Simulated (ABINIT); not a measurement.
# Al2O3 (R-3) in ABINIT: settings compared

One crystal, Al2O3, is run at these levels: LDA, PBEsol; tasks: band structure.

Everything below comes from runs of ABINIT 10.8.3 (patched build). Logs are shortened: lines on timing, memory, paths and dates and some standing lists are left out, and cuts for length are marked. The log counts tension as positive stress, the text compression.

## 1. The crystal as given

The structure is trigonal, space group R-3 (No. 148). The conventional cell has a = 4.798 Å, b = 4.798 Å, c = 13.388 Å, α = 90.00°, β = 90.00°, γ = 120.00°. Around Al (site symmetry 3) lie 6 O at 1.83 to 2.00 Å. Around Al (site symmetry -3) lie 6 O at 1.92 Å. Al (site symmetry -3) is surrounded by 6 O at 1.91 Å. O (site symmetry 1) has 4 Al at 1.83 to 2.00 Å as nearest neighbours.

Measurements of this composition are mostly on another form, of space group No. 167.

## 2. Band structure, LDA

File run.abi:

```
ndtset 2

pp_dirpath "./"
pseudos "Al.LDA_PW-JTH.xml, O.LDA_PW-JTH.xml"

acell 3*1.0
rprim
     4.5330750540     2.6171721028     8.4332972170
    -4.5330750540     2.6171721028     8.4332972170
     0.0000000000    -5.2343442054     8.4332972170
ntypat 2
znucl 13 8
natom 10
typat 1 1 1 1 2 2 2 2 2 2
xred
     0.6931981500     0.6931981500     0.6931981500
     0.3068018500     0.3068018500     0.3068018500
     0.5000000000     0.5000000000     0.5000000000
     0.0000000000     0.0000000000     0.0000000000
     0.1079725200     0.3960377100     0.7203614700
     0.2796385300     0.8920274800     0.6039622900
     0.6039622900     0.2796385300     0.8920274800
     0.3960377100     0.7203614700     0.1079725200
     0.7203614700     0.1079725200     0.3960377100
     0.8920274800     0.6039622900     0.2796385300

ecut 23.0
pawecutdg 45.0

ixc 7

occopt 3
tsmear 0.05 eV

nstep 100

iomode 3
prtwf 0
prteig 0
prtebands 0
enunit 1
prtden1 1

kptopt1 1
ngkpt1 7 7 7
nshiftk1 1
shiftk1 0.0 0.0 0.0
nband1 30
tolvrs1 1.0e-9

iscf2 -2
getden2 1
nband2 36
nbdbuf2 4
tolwfr2 1.0e-11
kptopt2 -2
ndivsm2 5
prteig2 1
kptbounds2
     0.0000000000     0.0000000000     0.0000000000
     0.5000000000     0.0000000000     0.0000000000
     0.5000000000     0.2308730922    -0.2308730922
```

Potentials or basis: JTH PAW LDA v2.0.

Started as:

```
> abinit run.abi > log 2>&1
```

run.abo:

```text
.Version 10.8.3 of ABINIT
 DATASET    1 : space group R-3 (#148); Bravais hR (rhombohedral)
================================================================================
 Values of the parameters that define the memory need for DATASET  1.
     intxc =       0    ionmov =       0      iscf =      17    lmnmax =       8
     lnmax =       4     mgfft =      45  mpssoang =       2    mqgrid =    3001
     natom =      10  nloc_mem =       2    nspden =       1   nspinor =       1
    nsppol =       1      nsym =       6    n1xccc =       1    ntypat =       2
    occopt =       3   xclevel =       1
       mpw =        3176          nfft =       91125          nkpt =          60
 PAW method is used; the additional fine FFT grid is defined by:
   mgfftf=        60    nfftf =    216000
================================================================================
================================================================================

 DATASET    2 : space group R-3 (#148); Bravais hR (rhombohedral)
================================================================================
 Values of the parameters that define the memory need for DATASET  2.
     intxc =       0    ionmov =       0      iscf =      -2    lmnmax =       8
     lnmax =       4     mgfft =      45  mpssoang =       2    mqgrid =    3001
     natom =      10  nloc_mem =       2    nspden =       1   nspinor =       1
    nsppol =       1      nsym =       6    n1xccc =       1    ntypat =       2
    occopt =       3   xclevel =       1
       mpw =        3180          nfft =       91125          nkpt =          13
 PAW method is used; the additional fine FFT grid is defined by:
   mgfftf=        60    nfftf =    216000
================================================================================
================================================================================

--------------------------------------------------------------------------------
------------- Echo of variables that govern the present computation ------------
--------------------------------------------------------------------------------
 -outvars: echo values of preprocessed input variables --------
            acell      1.0000000000E+00  1.0000000000E+00  1.0000000000E+00 Bohr
              amu      2.69815390E+01  1.59994000E+01
             ecut      2.30000000E+01 Hartree
           enunit           1
           getden1          0
           getden2          1
             iscf1         17
             iscf2         -2
                       outvar_i_n : Printing only first  50 k-points.
              ixc           7
           jdtset        1    2
                       outvar_i_n : Printing only first  50 k-points.
           kptopt1          1
           kptopt2         -2
         kptrlatt        7    0    0      0    7    0      0    0    7
          kptrlen1     6.34630508E+01
          kptrlen2     3.00000000E+01
            natom          10
            nband1         30
            nband2         36
           nbdbuf1          0
           nbdbuf2          4
           ndtset           2
           ndivsm1          0
           ndivsm2          5
            ngfft          45      45      45
          ngfftdg          60      60      60
             nkpt1         60
             nkpt2         13
            nstep         100
             nsym           6
           ntypat           2
                       prtocc : prtvol=0, do not print more k-points.
           occopt           3
        pawecutdg      4.50000000E+01 Hartree
        prtebands           0
           prteig1          0
           prteig2          1
            prtwf           0
            rprim      4.5330750540E+00  2.6171721028E+00  8.4332972170E+00
                      -4.5330750540E+00  2.6171721028E+00  8.4332972170E+00
                       0.0000000000E+00 -5.2343442054E+00  8.4332972170E+00
           shiftk1     0.00000000E+00  0.00000000E+00  0.00000000E+00
           shiftk2     5.00000000E-01  5.00000000E-01  5.00000000E-01
          spgroup         148
           tolvrs1     1.00000000E-09
           tolvrs2     0.00000000E+00
           tolwfr1     0.00000000E+00
[... 532 lines left out ...]
 ------------------------------------------------
 Atom  Sphere_radius  Integrated_density
    1        1.90363          0.93295678
    2        1.90363          0.93295678
    3        1.90363          0.84428285
    4        1.90363          0.88170770
    5        1.41465          4.64828708
    6        1.41465          4.64828708
    7        1.41465          4.64828708
    8        1.41465          4.64828708
    9        1.41465          4.64828708
   10        1.41465          4.64828708

================================================================================

 ----iterations are completed or convergence reached----

 Mean square residual over all n,k,spin=   42.421E-13; max=  99.356E-13
 reduced coordinates (array xred) for   10 atoms
       0.693198150000      0.693198150000      0.693198150000
       0.306801850000      0.306801850000      0.306801850000
       0.500000000000      0.500000000000      0.500000000000
       0.000000000000      0.000000000000      0.000000000000
       0.107972520000      0.396037710000      0.720361470000
       0.279638530000      0.892027480000      0.603962290000
       0.603962290000      0.279638530000      0.892027480000
       0.396037710000      0.720361470000      0.107972520000
       0.720361470000      0.107972520000      0.396037710000
       0.892027480000      0.603962290000      0.279638530000

 cartesian coordinates (angstrom) at end:
    1     -0.00000000000000     0.00000000007336     9.28062423820746
    2     -0.00000000000000     0.00000000003247     4.10750185273416
    3      0.00000000000000     0.00000000005292     6.69406304547081
    4      0.00000000000000     0.00000000000000     0.00000000000000
    5     -0.69101078130435    -1.29729823766312     5.46401423392685
    6     -1.46899862076930    -0.05021622788066     7.92411185701477
    7      0.77798783946496    -1.24708200970036     7.92411185701477
    8     -0.77798783946496     1.24708200980620     5.46401423392685
    9      1.46899862076930     0.05021622798650     5.46401423392685
   10      0.69101078130435     1.29729823776895     7.92411185701477
 length scales=  1.000000000000  1.000000000000  1.000000000000 bohr
              =  0.529177210544  0.529177210544  0.529177210544 angstroms
 Eigenvalues (   eV  ) for nkpt=  13  k points:
 kpt#   1, nband= 36, wtk=  1.00000, kpt=  0.0000  0.0000  0.0000 (reduced coord)
 -12.82193  -10.33909   -9.97936   -9.97936   -9.96511   -9.96511   -0.50031    0.62436
   1.04954    1.04954    1.33563    1.67418    1.67418    3.07691    3.35548    4.80484
   4.80484    5.20686    5.20686    5.42742    5.42742    6.15341    6.18284    6.18284
  12.16475   15.01980   16.80857   17.68897   17.68897   17.70069   18.32391   18.74800
  18.74800   19.12375   19.94971   20.38488
 kpt#   2, nband= 36, wtk=  1.00000, kpt=  0.0714  0.0000  0.0000 (reduced coord)
 -12.79580  -10.34226  -10.07503  -10.04998   -9.91105   -9.89779   -0.48459    0.59047
   0.94199    1.02824    1.51404    1.63657    1.77900    3.15053    3.45201    4.71248
   4.77614    5.18818    5.21455    5.36495    5.39756    6.09709    6.16333    6.18227
  12.28660   15.10333   16.66768   17.55991   17.65343   17.80827   18.17714   18.75289
  18.97781   19.07838   19.86781   20.38639
 kpt#   3, nband= 36, wtk=  1.00000, kpt=  0.1429  0.0000  0.0000 (reduced coord)
 -12.71817  -10.38054  -10.18224  -10.12984   -9.88016   -9.84234   -0.43759    0.49069
   0.84940    1.00194    1.53774    1.86859    2.02780    3.34844    3.69445    4.48633
   4.65768    5.08010    5.20925    5.25555    5.31308    5.92029    6.14684    6.18865
  12.61948   15.33087   16.40165   17.25591   17.52540   17.77974   18.21610   18.66820
[... 47 lines left out ...]
  14.96129   15.26954   15.62536   16.08206   16.39028   16.89640   17.60675   18.31040
  18.57497   19.55630   19.86973   19.94861
 kpt#  12, nband= 36, wtk=  1.00000, kpt=  0.5000  0.1847 -0.1847 (reduced coord)
 -11.48315  -11.30167  -11.04432  -10.15150   -9.87349   -9.76641    0.33799    0.74444
   0.99461    1.41976    1.57595    2.06696    2.85773    3.14541    3.94421    4.26135
   4.48796    4.50689    4.83261    5.27278    5.32286    5.43673    5.78727    5.92558
  15.01884   15.38363   15.67909   16.24310   16.26185   16.79442   17.43042   18.35788
  18.53518   19.50201   20.02191   20.13194
 kpt#  13, nband= 36, wtk=  1.00000, kpt=  0.5000  0.2309 -0.2309 (reduced coord)
 -11.53049  -11.31029  -10.92729  -10.27446   -9.83087   -9.75397    0.36167    0.62710
   1.22431    1.32024    1.76041    2.15562    2.85797    3.20460    3.81018    4.13723
   4.37821    4.62894    4.75750    5.15070    5.34274    5.41292    5.68542    5.90354
  15.19856   15.49026   15.84875   16.25682   16.39341   16.80868   17.33363   18.35471
  18.51710   19.38352   20.05095   20.10365

== END DATASET(S) ==============================================================
================================================================================

 -outvars: echo values of variables after computation  --------
            acell      1.0000000000E+00  1.0000000000E+00  1.0000000000E+00 Bohr
           etotal1    -1.0608102339E+02
            fcart1     6.2831040042E-20 -2.0749367812E-20  1.9655266321E-04
                       4.5589177207E-20 -2.2618719087E-20 -1.9655266321E-04
                       5.4210108624E-20 -2.1684043450E-20 -0.0000000000E+00
                       5.4210108624E-20 -2.1684043450E-20 -0.0000000000E+00
                       8.3758474588E-04  9.6200986005E-04 -1.2715133919E-03
                       1.2519173505E-03 -2.4436473772E-04  1.2715133919E-03
                      -4.1433260457E-04  1.2063745978E-03  1.2715133919E-03
                       4.1433260457E-04 -1.2063745978E-03 -1.2715133919E-03
                      -1.2519173505E-03  2.4436473772E-04 -1.2715133919E-03
                      -8.3758474588E-04 -9.6200986005E-04  1.2715133919E-03
            rprim      4.5330750540E+00  2.6171721028E+00  8.4332972170E+00
                      -4.5330750540E+00  2.6171721028E+00  8.4332972170E+00
                       0.0000000000E+00 -5.2343442054E+00  8.4332972170E+00
           strten1     1.5786970074E-04  1.5786970069E-04  1.4255814874E-04
                      -1.0598286222E-14  0.0000000000E+00  0.0000000000E+00
           xangst     -9.4378428812E-17  7.3364534691E-11  9.2806242382E+00
                      -1.7194187170E-16  3.2470409912E-11  4.1075018527E+00
                       1.0184173905E-16  5.2917490431E-11  6.6940630455E+00
                       0.0000000000E+00  0.0000000000E+00  0.0000000000E+00
                      -6.9101078130E-01 -1.2972982377E+00  5.4640142339E+00
                      -1.4689986208E+00 -5.0216227881E-02  7.9241118570E+00
                       7.7798783946E-01 -1.2470820097E+00  7.9241118570E+00
                      -7.7798783946E-01  1.2470820098E+00  5.4640142339E+00
                       1.4689986208E+00  5.0216227986E-02  5.4640142339E+00
                       6.9101078130E-01  1.2972982378E+00  7.9241118570E+00
             xred      6.9319815000E-01  6.9319815000E-01  6.9319815000E-01
                       3.0680185000E-01  3.0680185000E-01  3.0680185000E-01
                       5.0000000000E-01  5.0000000000E-01  5.0000000000E-01
                       0.0000000000E+00  0.0000000000E+00  0.0000000000E+00
                       1.0797252000E-01  3.9603771000E-01  7.2036147000E-01
                       2.7963853000E-01  8.9202748000E-01  6.0396229000E-01
                       6.0396229000E-01  2.7963853000E-01  8.9202748000E-01
                       3.9603771000E-01  7.2036147000E-01  1.0797252000E-01
                       7.2036147000E-01  1.0797252000E-01  3.9603771000E-01
                       8.9202748000E-01  6.0396229000E-01  2.7963853000E-01
 Calculation completed.
```

It took 4.8 min on 1 thread of Arm Neoverse V2, shared host; peak memory 0.23 GiB.

What came out:

* Free energy: -2886.6117 eV
* Pressure: -4.5 GPa
* Largest force: 0.093 eV/Å
* Band gap on the k mesh: 5.97 eV, indirect (least direct gap 5.98 eV)
* Band gap along the path: 5.98 eV, indirect (least direct gap 5.98 eV)
* Valence electrons inside the program's atomic spheres: Al 0.93, 0.84, 0.88; O 4.65

Forces on the atoms (eV/Å):
```
Al   0.000  0.000  0.010
Al   0.000  0.000 -0.010
Al   0.000  0.000  0.000
Al   0.000  0.000  0.000
O    0.043  0.049 -0.065
O    0.064 -0.013  0.065
O   -0.021  0.062  0.065
O    0.021 -0.062 -0.065
O   -0.064  0.013 -0.065
O   -0.043 -0.049  0.065
```

Levels at the corners of the path, in eV from the valence-band top:
| point | band 22 | band 23 | band 24 | band 25 | band 26 | band 27 |
| --- | --- | --- | --- | --- | --- | --- |
| Γ | -0.04 | -0.01 | -0.01 | 5.98 | 8.83 | 10.62 |
| L | -0.88 | -0.21 | -0.21 | 8.97 | 9.11 | 9.30 |
| B1 | -0.78 | -0.50 | -0.29 | 9.01 | 9.30 | 9.66 |

Expect the measured gap to be larger: semilocal functionals such as LDA lack the derivative discontinuity.

## 3. Band structure, PBEsol

run.abi, as its differences from that of step 2:

```diff
@@ -3,3 +3,3 @@
 pp_dirpath "./"
-pseudos "Al.LDA_PW-JTH.xml, O.LDA_PW-JTH.xml"
+pseudos "Al.GGA_PBE-JTH.xml, O.GGA_PBE-JTH.xml"
 
@@ -28,4 +28,5 @@
 pawecutdg 45.0
+pawxcdev 0
 
-ixc 7
+ixc -116133
```

Potentials or basis: JTH PAW PBE v2.0.

Started as:

```
> abinit run.abi > log 2>&1
```

run.abo:

```text
.Version 10.8.3 of ABINIT
 DATASET    1 : space group R-3 (#148); Bravais hR (rhombohedral)
================================================================================
 Values of the parameters that define the memory need for DATASET  1.
     intxc =       0    ionmov =       0      iscf =      17    lmnmax =       8
     lnmax =       4     mgfft =      45  mpssoang =       2    mqgrid =    3001
     natom =      10  nloc_mem =       2    nspden =       1   nspinor =       1
    nsppol =       1      nsym =       6    n1xccc =       1    ntypat =       2
    occopt =       3   xclevel =       2
       mpw =        3176          nfft =       91125          nkpt =          60
 PAW method is used; the additional fine FFT grid is defined by:
   mgfftf=        60    nfftf =    216000
================================================================================
================================================================================

 DATASET    2 : space group R-3 (#148); Bravais hR (rhombohedral)
================================================================================
 Values of the parameters that define the memory need for DATASET  2.
     intxc =       0    ionmov =       0      iscf =      -2    lmnmax =       8
     lnmax =       4     mgfft =      45  mpssoang =       2    mqgrid =    3001
     natom =      10  nloc_mem =       2    nspden =       1   nspinor =       1
    nsppol =       1      nsym =       6    n1xccc =       1    ntypat =       2
    occopt =       3   xclevel =       2
       mpw =        3180          nfft =       91125          nkpt =          13
 PAW method is used; the additional fine FFT grid is defined by:
[... 713 lines left out ...]
                      -1.3010426070E-19 -9.7578195524E-20 -0.0000000000E+00
                       1.8880505723E-03 -6.8747474926E-04  3.2724120050E-03
                       3.4865468883E-04 -1.9788371339E-03 -3.2724120050E-03
                       1.5393958835E-03  1.2913623846E-03 -3.2724120050E-03
                      -1.5393958835E-03 -1.2913623846E-03  3.2724120050E-03
                      -3.4865468883E-04  1.9788371339E-03  3.2724120050E-03
                      -1.8880505723E-03  6.8747474926E-04 -3.2724120050E-03
            rprim      4.5330750540E+00  2.6171721028E+00  8.4332972170E+00
                      -4.5330750540E+00  2.6171721028E+00  8.4332972170E+00
                       0.0000000000E+00 -5.2343442054E+00  8.4332972170E+00
           strten1    -1.3654239847E-04 -1.3654239853E-04 -1.2285935808E-04
                      -1.2548610776E-14  0.0000000000E+00  0.0000000000E+00
           xangst     -9.4378428812E-17  7.3364534691E-11  9.2806242382E+00
                      -1.7194187170E-16  3.2470409912E-11  4.1075018527E+00
                       1.0184173905E-16  5.2917490431E-11  6.6940630455E+00
                       0.0000000000E+00  0.0000000000E+00  0.0000000000E+00
                      -6.9101078130E-01 -1.2972982377E+00  5.4640142339E+00
                      -1.4689986208E+00 -5.0216227881E-02  7.9241118570E+00
                       7.7798783946E-01 -1.2470820097E+00  7.9241118570E+00
                      -7.7798783946E-01  1.2470820098E+00  5.4640142339E+00
                       1.4689986208E+00  5.0216227986E-02  5.4640142339E+00
                       6.9101078130E-01  1.2972982378E+00  7.9241118570E+00
             xred      6.9319815000E-01  6.9319815000E-01  6.9319815000E-01
                       3.0680185000E-01  3.0680185000E-01  3.0680185000E-01
                       5.0000000000E-01  5.0000000000E-01  5.0000000000E-01
                       0.0000000000E+00  0.0000000000E+00  0.0000000000E+00
                       1.0797252000E-01  3.9603771000E-01  7.2036147000E-01
                       2.7963853000E-01  8.9202748000E-01  6.0396229000E-01
                       6.0396229000E-01  2.7963853000E-01  8.9202748000E-01
                       3.9603771000E-01  7.2036147000E-01  1.0797252000E-01
                       7.2036147000E-01  1.0797252000E-01  3.9603771000E-01
                       8.9202748000E-01  6.0396229000E-01  2.7963853000E-01
 Calculation completed.
```

Wall time 5.2 min (1 thread of Arm Neoverse V2, shared host); peak memory 0.27 GiB.

What came out:

```
Free energy                                           : -2874.2320 eV
Pressure                                              : 3.9 GPa
Largest force                                         : 0.197 eV/Å
Band gap on the k mesh                                : 5.95 eV, indirect (least direct gap 5.97 eV)
Band gap along the path                               : 5.96 eV, indirect (least direct gap 5.97 eV)
Valence electrons inside the program's atomic spheres : Al 0.92, 0.83, 0.87; O 4.66
```

Forces in eV/Å, atoms in the order of the input:
```
Al   0.000  0.000 -0.019
Al   0.000  0.000  0.019
Al   0.000  0.000  0.000
Al   0.000  0.000  0.000
O    0.097 -0.035  0.168
O    0.018 -0.102 -0.168
O    0.079  0.066 -0.168
O   -0.079 -0.066  0.168
O   -0.018  0.102  0.168
O   -0.097  0.035 -0.168
```

Stress tensor (GPa, compression positive):
```
4.02 0.00 0.00
0.00 4.02 0.00
0.00 0.00 3.61
```

Levels at the corners of the path, in eV from the valence-band top:
```
point  band 22  band 23  band 24  band 25  band 26  band 27
    Γ    -0.03    -0.01    -0.01     5.96     8.86    10.79
    L    -0.88    -0.21    -0.21     9.02     9.16     9.37
   B1    -0.77    -0.50    -0.29     9.07     9.37     9.73
```

Caveat: the PAW data sets were made with another functional, which shifts forces and pressure a little.
